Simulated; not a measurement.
# CoCN (R3m): notebook

The runs below take CoCN through single point, with PBEsol.

Program: an electronic-structure code. These are calculated values, not measurements. Logs are shortened: lines on timing, memory, paths and dates and some standing lists are left out, and cuts for length are marked.

## 1. The structure

The structure is trigonal, space group R3m (No. 160). Conventional cell: a = 2.804 Å, b = 2.804 Å, c = 10.821 Å, α = 90.00°, β = 90.00°, γ = 120.00°. Around Co (site symmetry 3m) lie 3 N at 1.99 Å and 3 C at 2.00 Å. N (site symmetry 3m) has 1 C at 1.27 Å as nearest neighbours. C (site symmetry 3m) is surrounded by 1 N at 1.27 Å.

The cell comes from a database or a generator and needn't be the stable form of this composition.

## 2. Single point, PBEsol, collinear spin, random start

input.yaml

```yaml
crystal:
  lattice:
    - [1.40198823, 0.809438282, 3.6070378002]
    - [-1.40198823, 0.809438282, 3.6070378002]
    - [0.0, -1.618876564, 3.6070378002]
  atoms:
    - { symbol: Co, position: [0.002505, 0.002505, 0.002505], spin: -1.73 }
    - { symbol: "N", position: [0.561834, 0.561834, 0.561834] }
    - { symbol: C, position: [0.44487767, 0.44487767, 0.44487767] }
hamiltonian:
  xc: pbesol
  pseudopotentials: { kind: paw }
magnetization:
  spin_polarized: true
kpoints:
  mp_grid: { grid: [11, 11, 11] }
scf:
  occupations: { method: fermi_dirac, width: 0.05 }
output:
  forces: true
  stress: true
  eigenvalues: true
  write_density: true
  write_potential: true
  elf: true
  volumetric_format: npy
```

Potentials or basis: built-in PAW.

On the command line:

```bash
$ dft run input.yaml --threads 2 --pin off --max-ram 5632MiB --backend cpu --events-out ev --progress --plain --runs-dir out
```

Output:

```text
Warning: RAYON_NUM_THREADS=2 ignored (pool sized by the plan → 2); use --threads N
Engine: dft, x86_64-unknown-linux-gnu
Pseudopotentials: kind: paw
Pseudopotential: Co, paw, valence charge 17, recommended cutoff 420 eV (normal), Co.paw
Pseudopotential: N, paw, valence charge 5, recommended cutoff 420 eV (normal), N.paw
Pseudopotential: C, paw, valence charge 4, recommended cutoff 420 eV (normal), C.paw
Functional definition: PBEsol
  exchange = pbesol_x
  correlation = pbesol_c
Crystal: 3 atoms, lattice volume = 24.560 Å³
Basis set: ecut = 420 eV, 499 PW (Γ), exchange–correlation on 54×54×54 points (8 copies of the dense FFT grid, shifted against one another)
Bands: 18, of which v1, the nominal top of the filled ones, is band 13 counted from 1 (12 counted from 0)
Symmetry: 6 space group operations
Space group: R3m (ITA 160), of the structure as read, at distance tolerance 2.9e-5 Å
Magnetic group: BNS 160.65 (UNI 1295), of the structure as read, at distance tolerance 2.9e-5 Å
k-points: 146 of 1331 (time reversal used)
Non-local potential: Co, projectors of the file, l = 0: 3, l = 1: 2, l = 2: 3, l = 3: 1
Non-local potential: N, projectors of the file, l = 0: 2, l = 1: 2, l = 2: 1
Non-local potential: C, projectors of the file, l = 0: 2, l = 1: 2, l = 2: 1
PAW form: soft (Blöchl's): semilocal exchange-correlation on the pseudo side does not see the compensation charge
PAW frozen core: Co, regenerated for the run's functional, and the local potential with it (the file was generated under x = pbe(κ = 0.804, μ = 0.2195149727645171), c = pbe(β = 0.06672455060314922))
PAW frozen core: N, regenerated for the run's functional, and the local potential with it (the file was generated under x = pbe(κ = 0.804, μ = 0.2195149727645171), c = pbe(β = 0.06672455060314922))
PAW frozen core: C, regenerated for the run's functional, and the local potential with it (the file was generated under x = pbe(κ = 0.804, μ = 0.2195149727645171), c = pbe(β = 0.06672455060314922))
PAW one-centre angular grid: Co, 590 points (default); XC on 64 Gauss nodes
PAW one-centre angular grid: N, 110 points (default); XC on 64 Gauss nodes
PAW one-centre angular grid: C, 110 points (default); XC on 64 Gauss nodes
Initial density: superposition of atomic densities (chi_scale 0.1, normalization cell, long waves kept (reshape's long-wave potential 0.02 eV rms))
Starting moments: Σ|m| = 1.73 μB on 1 of 3 sites
Initial wavefunctions: pseudopotential atomic-orbital guess
Functional: x = pbesol(κ = 0.804, μ = 0.12345679012345678), c = pbesol(β = 0.046)
[... 17 lines left out ...]
SCF iter  15: F=-5717.389782 eV  HF=-5717.389782 eV  |F-HF|=1.38e-10  |Δ(HF+E_count)|=  3.46e-11  Δρ=4.75e-7 (↑3.48e-7 ↓4.75e-7)  dr2=1.53e-10  dr2_m=2.85e-12  M=-0.000 μB ∫|m|=0.000 μB  ethr=1.00e-12  ⟨swp⟩=5.6  Hψ=21169  notcnv=0
SCF 1 converged in 15 iterations: F = -5717.389782 eV  dr2 = 1.53e-10
WARN: the starting moments were not kept: the SCF closed with an absolute magnetisation of 1.5e-6 μB, where they sum to 1.73 μB in size (1 site). That is at most 0.1 of that sum. Measured as dr2_m measures the in/out step, that magnetisation stands 1.0e-12 eV from none, at or under the dr2_threshold of 1.0e-7 eV: it is no larger than a step whose dr2_m would equal this threshold. The system may hold no moment; this SCF shows only that its start led to no more than that. To try another start: raise the starting moments (crystal.atoms[].spin, magnetization.per_species, magnetization.initial_magnetization, or on a non-collinear deck that types none of these the spinor_matrix: blocks that start its atoms; where the total moment is fixed, keep their sum and leave initial_magnetization as it is; typed ones take the place of any that the run laid by itself, positive ones on a crystal's lanthanoids without a Hubbard term where scf.initial_density.shell_occupations: [] is typed) or, if the notice of its spin-set hold's release reads "site moments contracting" or "site moments show no strong build", lengthen the hold (scf.mixing.spin_hold: { on: { confirm: 4 } }). Each may lead to a state that holds a moment. A second SCF, from the converged charge density, with the starting moments and any scf.initial_density.shell_occupations laid on it anew, would have followed, and was not run: the deck does not ask for one (magnetization.retry_lost_moments is false, the default). To let it run, set magnetization.retry_lost_moments: true and run the deck again, where that key's refused combinations let it; where memory then withholds it, that run's warning says so.
SCF converged after 15 iterations
Magnetization: -0.0000 μB (13.0000 up, 13.0000 down)
Absolute magnetization: 0.0000 μB (∫|ρ↑−ρ↓|, with the PAW one-centre terms)
Spin contamination: 0.0000 ħ² per cell (⟨S²⟩ above its minimum at these occupations)
Per-site moments (μB) at R_I (Å): [(-5.0757560296246096e-8, 0.8218873767770645), (-4.3134316855950756e-7, 0.522059055312298), (2.52555623509047e-7, 0.522059055312298)]
Free energy (F): -5717.389782 eV
Harris-Foulkes:  -5717.389782 eV  (|F-HF|=1.38e-10)
Internal energy: -5717.381416 eV  (E = F + TS)
E sigma→0 (E₀):  -5717.385599 eV
Entropy (-TS):   -0.008366 eV (-2.789 meV/atom)
Fermi energy:    13.597603 eV
--- Per-component energies (eV) ---
  E_band       = -291.847807
  E_kinetic    = 670.886266
  E_local      = -3709.561586  (includes V_loc(G=0)·N_el)
  E_nonlocal   = 529.463978
  E_hartree    = 1532.546522
  E_xc         = -263.352482
  E_vxc        = -337.759884  (∫ρ·V_xc dr)
  E_paw        = -1698.834594  (= ΣΔE_a)
  E_vpaw       = -509.970462  (= ΣTr[D̂ρ^β])
  E_aug_tail   = 0.000175  (compensation charges beyond the density's cutoff)
  E_ewald      = -2778.767313
  E_core_change = 0.237619  (= ΣΔE_core)
  E_smearing   = -0.008366  (= −TS)
  E_closure    = 0.000000  (closes the sum)
  Σ components = -5717.389782   (vs F -5717.389782, Δ=0.00e0)
--- Forces (eV/Å), atoms counted from 1 ---
  atom   1  Co    -0.00000000     0.00000000    -0.06135518
  atom   2  N      0.00000000     0.00000000     0.28437627
  atom   3  C     -0.00000000     0.00000000    -0.22301092
  max |Σ_I F_I| component: 1.02e-5 eV/Å
--- Stress (GPa, compression-positive) ---
      -10.377684       0.000000       0.000000
        0.000000     -10.377684      -0.000000
        0.000000      -0.000000      -9.390663
  P = ⅓ Tr σ = -10.0487 GPa (-100.487 kbar)
--- Band table (eV; the first three rows and the last of 292) ---
  k-point 0 ↑: bands = ["-81.3263", "-44.7687", "-44.7687", "-44.6661", "-5.9149", "4.2583", "5.1099", "10.1231", "10.1231", "11.3729", "11.3729", "12.1375", "12.1711", "12.1711", "20.0645", "20.0645", "23.6054", "24.3916"]
  k-point 1 ↑: bands = ["-81.3256", "-44.7749", "-44.7702", "-44.6653", "-5.8067", "4.2187", "5.2198", "9.9714", "9.9879", "10.8103", "11.2402", "12.1433", "12.5259", "12.6447", "19.5992", "19.7921", "23.8698", "24.9577"]
  k-point 2 ↑: bands = ["-81.3239", "-44.7915", "-44.7743", "-44.6629", "-5.5021", "4.1336", "5.4779", "9.0464", "9.5614", "10.6690", "11.3683", "12.1807", "13.0841", "13.1359", "18.5694", "19.0666", "24.4803", "25.9513"]
  k-point 145 ↓: bands = ["-81.3255", "-44.7749", "-44.7702", "-44.6668", "-5.3352", "1.0954", "8.4471", "8.7520", "9.3486", "11.6052", "12.0771", "12.1296", "14.2366", "14.2860", "18.0584", "18.2639", "21.1373", "25.6910"]
```

rho_z.tsv:

```text
# z_ang	rho[e/angstrom^3]	rho_spin[e/angstrom^3]
# format = dft-planar-average/11
# lattice	1.401988230	0.809438282	3.607037800
# lattice	-1.401988230	0.809438282	3.607037800
# lattice	0.000000000	-1.618876564	3.607037800
# sites	3
# site	27	0.000000000	0.000000000	0.027106889
# site	7	0.000000000	0.000000000	6.079669426
# site	6	0.000000000	0.000000000	4.814071716
0.000000	2.282590e0	1.719483e-8
0.146432	2.169982e0	2.077191e-8
0.292864	1.851784e0	1.909872e-8
0.439296	1.456912e0	1.876915e-8
0.585728	1.104217e0	2.398193e-8
0.732161	8.504054e-1	3.371282e-8
[... 19 lines left out ...]
3.660803	1.803546e0	-7.793729e-9
3.807235	2.138300e0	6.184329e-9
```

v_z.tsv:

```text
# z_ang	v_es[eV]	v_tot_up[eV]	v_tot_dn[eV]
# format = dft-planar-average/11
# xc	pbesol
# density_cutoff_ev	1680
# datasets	Co=:simpson_from_first_knot:soft:shift=-648408	N=:simpson_from_first_knot:soft:shift=-194789	C=:simpson_from_first_knot:soft:shift=-124771
# lattice	1.401988230	0.809438282	3.607037800
# lattice	-1.401988230	0.809438282	3.607037800
# lattice	0.000000000	-1.618876564	3.607037800
# sites	3
# site	27	0.000000000	0.000000000	0.027106889
# site	7	0.000000000	0.000000000	6.079669426
# site	6	0.000000000	0.000000000	4.814071716
0.000000	4.162794e0	-8.567655e0	-8.567655e0
0.146432	4.237452e0	-8.462793e0	-8.462793e0
0.292864	4.523103e0	-8.110953e0	-8.110953e0
0.439296	4.989497e0	-7.563062e0	-7.563061e0
0.585728	5.562405e0	-6.919550e0	-6.919549e0
0.732161	6.092551e0	-6.352840e0	-6.352840e0
[... 19 lines left out ...]
3.660803	4.671548e0	-8.002965e0	-8.002965e0
3.807235	4.306756e0	-8.411724e0	-8.411724e0
```

It took 33 s on 2 threads of Intel Xeon at 2.50GHz (Skylake/Cascade Lake), shared host; peak memory 0.48 GiB.

What came out:

```yaml
Free_energy: -5717.3898 eV
Pressure: -10.0 GPa
Largest_force: 0.284 eV/Å
Band_gap_on_the_k_mesh: none (metal or under the smearing width)
Net_moment: 0.00 μB per cell
Absolute_moment: 0.00 μB per cell
```

Forces in eV/Å, atoms in the order of the input:
```
Co   0.000  0.000 -0.061
N    0.000  0.000  0.284
C    0.000  0.000 -0.223
```

Levels at points of the mesh, in eV from the Fermi level:
Spin up:
| k point | band 9 | band 10 | band 11 | band 12 | band 13 | band 14 | band 15 | band 16 | band 17 | band 18 |
| --- | --- | --- | --- | --- | --- | --- | --- | --- | --- | --- |
| (0.00, 0.00, 0.00) | -3.47 | -2.22 | -2.22 | -1.46 | -1.43 | -1.43 | 6.47 | 6.47 | 10.01 | 10.79 |
Spin down:
| k point | band 9 | band 10 | band 11 | band 12 | band 13 | band 14 | band 15 | band 16 | band 17 | band 18 |
| --- | --- | --- | --- | --- | --- | --- | --- | --- | --- | --- |
| (0.00, 0.00, 0.00) | -3.47 | -2.22 | -2.22 | -1.46 | -1.43 | -1.43 | 6.47 | 6.47 | 10.01 | 10.79 |

Caveat: the starting moments collapsed, and a magnetic state may lie lower; the pressure holds a Pulay correction of +0.7 GPa for the finite cutoff; the PAW data sets come from PBE, with cores solved anew for the run's functional, which leaves a small shift of forces and pressure; the starting moments weren't kept.

## 3. Single point, PBEsol, collinear spin, ferromagnetic start

Edit input.yaml of step 2 so:

```diff
@@ -6,3 +6,3 @@
   atoms:
-    - { symbol: Co, position: [0.002505, 0.002505, 0.002505], spin: -1.73 }
+    - { symbol: Co, position: [0.002505, 0.002505, 0.002505], spin: 3.5 }
     - { symbol: "N", position: [0.561834, 0.561834, 0.561834] }
```

Potentials or basis: built-in PAW.

On the command line:

```bash
$ dft run input.yaml --threads 2 --pin off --max-ram 5632MiB --backend cpu --events-out ev --progress --plain --runs-dir out
```

Output:

```text
Warning: where an SCF of this run starts from atoms to list the orders of its open shells, Co (site 0, from 0) starts with 3.00 μB on its 3d shell, in the place of the 3.50 μB that the deck gives it: its open shells can hold no more by Hund's first rule. To start from spheres of the given moment, type scf.initial_density.shell_occupations: []
Warning: RAYON_NUM_THREADS=2 ignored (pool sized by the plan → 2); use --threads N
[... 8 set-up lines as earlier in the session ...]
Crystal: 3 atoms, lattice volume = 24.560 Å³
Basis set: ecut = 420 eV, 499 PW (Γ), exchange–correlation on 54×54×54 points (8 copies of the dense FFT grid, shifted against one another)
Bands: 19, of which v1, the nominal top of the filled ones, is band 13 counted from 1 (12 counted from 0)
[... 2 set-up lines as earlier in the session ...]
Magnetic group: BNS 160.65 (UNI 1295), of the structure as read, at distance tolerance 2.9e-5 Å
k-points: 146 of 1331 (time reversal used)
[... 5 set-up lines as earlier in the session ...]
[... 38 lines left out ...]
Entropy (-TS):   -0.008366 eV (-2.789 meV/atom)
Fermi energy:    13.597593 eV
--- Per-component energies (eV) ---
  E_band       = -291.848054
  E_kinetic    = 670.886224
  E_local      = -3709.563443  (includes V_loc(G=0)·N_el)
  E_nonlocal   = 529.464488
  E_hartree    = 1532.548114
  E_xc         = -263.352422
  E_vxc        = -337.759805  (∫ρ·V_xc dr)
  E_paw        = -1698.834857  (= ΣΔE_a)
  E_vpaw       = -509.970668  (= ΣTr[D̂ρ^β])
  E_aug_tail   = 0.000175  (compensation charges beyond the density's cutoff)
  E_ewald      = -2778.767313
  E_core_change = 0.237619  (= ΣΔE_core)
  E_smearing   = -0.008366  (= −TS)
  E_closure    = 0.000000  (closes the sum)
  Σ components = -5717.389782   (vs F -5717.389782, Δ=0.00e0)
--- Forces (eV/Å), atoms counted from 1 ---
  atom   1  Co    -0.00000000    -0.00000000    -0.06138727
  atom   2  N      0.00000000    -0.00000000     0.28436587
  atom   3  C     -0.00000000     0.00000000    -0.22298742
  max |Σ_I F_I| component: 8.82e-6 eV/Å
--- Stress (GPa, compression-positive) ---
      -10.377448       0.000000       0.000000
        0.000000     -10.377448      -0.000000
        0.000000      -0.000000      -9.390508
  P = ⅓ Tr σ = -10.0485 GPa (-100.485 kbar)
--- Band table (eV; the first three rows and the last of 292) ---
  k-point 0 ↑: bands = ["-81.3263", "-44.7687", "-44.7687", "-44.6662", "-5.9149", "4.2583", "5.1099", "10.1231", "10.1231", "11.3729", "11.3729", "12.1375", "12.1711", "12.1711", "20.0645", "20.0645", "23.6054", "24.3916", "27.8998"]
  k-point 1 ↑: bands = ["-81.3256", "-44.7749", "-44.7702", "-44.6653", "-5.8067", "4.2187", "5.2198", "9.9714", "9.9879", "10.8103", "11.2402", "12.1433", "12.5259", "12.6447", "19.5992", "19.7921", "23.8698", "24.9577", "27.7501"]
  k-point 2 ↑: bands = ["-81.3239", "-44.7915", "-44.7743", "-44.6629", "-5.5021", "4.1336", "5.4779", "9.0464", "9.5614", "10.6689", "11.3683", "12.1807", "13.0841", "13.1359", "18.5694", "19.0666", "24.4803", "25.9513", "27.4402"]
  k-point 145 ↓: bands = ["-81.3255", "-44.7749", "-44.7702", "-44.6668", "-5.3352", "1.0954", "8.4471", "8.7520", "9.3486", "11.6052", "12.0770", "12.1296", "14.2366", "14.2860", "18.0584", "18.2639", "21.1373", "25.6910", "28.5260"]
```

Run time: 34 s. Hardware: 2 threads of Intel Xeon at 2.50GHz (Skylake/Cascade Lake), shared host; peak memory 0.48 GiB.

What came out:

```yaml
Free_energy: -5717.3898 eV
Pressure: -10.0 GPa
Largest_force: 0.284 eV/Å
Band_gap_on_the_k_mesh: none (metal or under the smearing width)
Net_moment: 0.00 μB per cell
Absolute_moment: 0.00 μB per cell
```

Forces in eV/Å, atoms in the order of the input:
```
Co   0.000  0.000 -0.061
N    0.000  0.000  0.284
C    0.000  0.000 -0.223
```

Stress tensor (GPa, compression positive):
```
-10.38   0.00   0.00
  0.00 -10.38   0.00
  0.00   0.00  -9.39
```

Caveat: the starting moments collapsed, and a magnetic state may lie lower; the pressure holds a Pulay correction of +0.7 GPa for the finite cutoff; the PAW data sets come from PBE, with cores solved anew for the run's functional, which leaves a small shift of forces and pressure; the starting moments weren't kept. With open d or f shells a metallic result of PBEsol can be an artefact of self-interaction; +U or a hybrid may open a gap.
